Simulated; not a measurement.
**Structures of ZnSe: which is lowest?**

Plane-wave DFT with scalar-relativistic PAW potentials, cutoff 420 eV, Γ-centred meshes chosen by cell and gap, Gaussian smearing with energies taken to zero width. Every cell was relaxed (cell and atoms) in a run of its own, within the symmetry of its start. Functional: PBE.

Relaxed structures (starts from databases or built by putting these elements on another compound's sites):
A. F-43m, 2 atoms in the computed cell, a = 5.732 Å; sites (symmetry × multiplicity) Zn -43m × 4, Se -43m × 4; start: database
B. P6_3mc, 4 atoms in the computed cell, a = 4.048 Å, c = 6.646 Å; sites (symmetry × multiplicity) Zn 3m. × 2, Se 3m. × 2; start: database

**Question.** Rank them by energy. Could pressure change the order?

**Answer.**
| structure | group | E − E(lowest) (meV/atom) | V (Å³/atom) | gap on mesh (eV) |
| --- | --- | --- | --- | --- |
| A | F-43m | 0.0 | 23.54 | 1.15 |
| B | P6_3mc | 4.3 | 23.58 | 1.19 |

A is lowest, 4 meV/atom under B. The two lowest differ in volume by under 3 %, too little for a first-order estimate of what pressure does to that pair (other pairs aren't weighed here); with rigid cells even 3 % in favour of the higher one would need about 1 GPa. Other structures may lie lower than all of these, and vibrations aren't counted.

An odd mesh misses points on the zone edge, so a gap read on it can be too wide.

Timing: of two timed runs behind this (PBE cell relaxation; inputs of 2 to 4 atoms), the shorter took 13 s of wall time and the longer 54 s, on 1 to 4 threads of AMD EPYC (Zen 3) or Intel Xeon Platinum 8259CL (Skylake/Cascade Lake). The hosts were shared, so the times are rough. The program was a development build.
